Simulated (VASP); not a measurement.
The system is Be3N2.

```
Be N
1.0
     2.83895    0.00000    0.00000
    -1.41947    2.45860    0.00000
     0.00000    0.00000    9.71705
Be N
6 4
Direct
  0.33333 0.66667 0.07824
  0.66667 0.33333 0.57824
  0.66667 0.33333 0.92176
  0.33333 0.66667 0.42176
  0.00000 0.00000 0.25000
  0.00000 0.00000 0.75000
  0.00000 0.00000 0.00000
  0.00000 0.00000 0.50000
  0.33333 0.66667 0.25000
  0.66667 0.33333 0.75000
```

The cell comes from a database or a generator and needn't be the stable form of this composition.

Base run:

| Property | Result |
| --- | --- |
| Program | VASP 6.6.1 |
| Functional | PBEsol |
| Potentials or basis | VASP PAW PBE potentials, release 64 (Be, N) |
| Cutoff | 700 eV |
| k mesh | 9 × 9 × 2 |
| Occupations | gaussian, width 0.02 eV |
| Spin | no spin polarisation |

Its results: band gap on the k mesh 3.39 eV, indirect (least direct gap 4.71 eV); pressure 0.0 GPa.

Task: The run is repeated on the same cell with these changes: cutoff from 700 eV to 520 eV; k mesh from 9 × 9 × 2 to 12 × 12 × 4. What comes out?

Result: Band gap on the k mesh 3.23 eV, indirect (least direct gap 4.63 eV); pressure 0.2 GPa.

Caveats: the PAW data sets were made with another functional, which shifts forces and pressure a little; an odd mesh through Γ misses points on the zone boundary, where band edges often lie (some runs).

Of two timed runs behind this (PBEsol single point; inputs of 10 atoms), the shorter took 64 s of wall time and the longer 2.1 min, on one MPI rank of AMD EPYC 9R45 (Zen 5). Launch command: `mpirun -np 1 vasp_std > vasp.out`. The hosts were shared with other jobs, which can slow a run.
